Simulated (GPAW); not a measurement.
Input of a GPAW 26.7.0 run:

Contents of run.py:

```python
from ase.calculators.mixing import SumCalculator
from ase.filters import FrechetCellFilter
from ase.io import read, write
from ase.optimize import FIRE
from dftd3.ase import DFTD3
from gpaw import GPAW, PW

atoms = read('Os.xyz')

calc = GPAW(mode=PW(600),
            xc='revPBE',
            kpts={'size': (8, 8, 5), 'gamma': True},
            occupations={'name': 'fermi-dirac', 'width': 0.05},
            nbands=27,
            convergence={'density': 1e-05, 'energy': 1e-05},
            maxiter=150,
            txt='gpaw.txt')
atoms.calc = SumCalculator([calc, DFTD3(method='revpbe', damping='d3bj')])
opt = FIRE(FrechetCellFilter(atoms), trajectory='relax.traj', logfile='-')
done = opt.run(fmax=0.02, steps=40)
calc.write('gs.gpw')
write('result.traj', atoms)
print('Converged:', done)
print('Cell:', atoms.cell.cellpar().round(4))
print('Volume:', round(atoms.get_volume(), 4))
print(atoms.get_scaled_positions().round(5))
```

The input Os.xyz:

```xyz
2
Lattice="2.7341000000 0.0000000000 0.0000000000 -1.3670500000 2.3678000565 0.0000000000 0.0000000000 0.0000000000 4.3197000000" Properties=species:S:1:pos:R:3 pbc="T T T"
Os     1.3670500001      0.7892666854      3.2397750000
Os    -0.0000000001      1.5785333711      1.0799250000
```

Potentials or basis: the program's PAW data sets (release 1.2.1) made for this functional, pw.

Command:

```bash
$ OMP_NUM_THREADS=1 python run.py
```

Problem. Predict the band gap on the k mesh.

Solution. None (metal or under the smearing width).

Problem. Estimate the space group after relaxing (to 0.05 Å).

Solution. P6_3/mmc (No. 194).

Problem. What does it give for the relaxed cell?

Solution. a = 2.723 Å, b = 2.723 Å, c = 4.308 Å, α = 90.00°, β = 90.00°, γ = 120.00°.

Final structure:
```
Os
1.0
     2.72280    0.00000    0.00000
    -1.36140    2.35802    0.00000
     0.00000    0.00000    4.30768
Os
2
Cartesian
  1.3614 0.7860 3.2308
  0.0000 1.5720 1.0769
```

Caveat: the real-space grid changes only in steps as the cell moves. The run has no spin-orbit coupling, so splittings on Os are missing.

Time and hardware: the revPBE+D3(BJ) cell relaxation behind this (2 atoms in its input) took 87 s of wall time on one thread of Arm Neoverse V1. The host was shared with other jobs, which can slow a run.
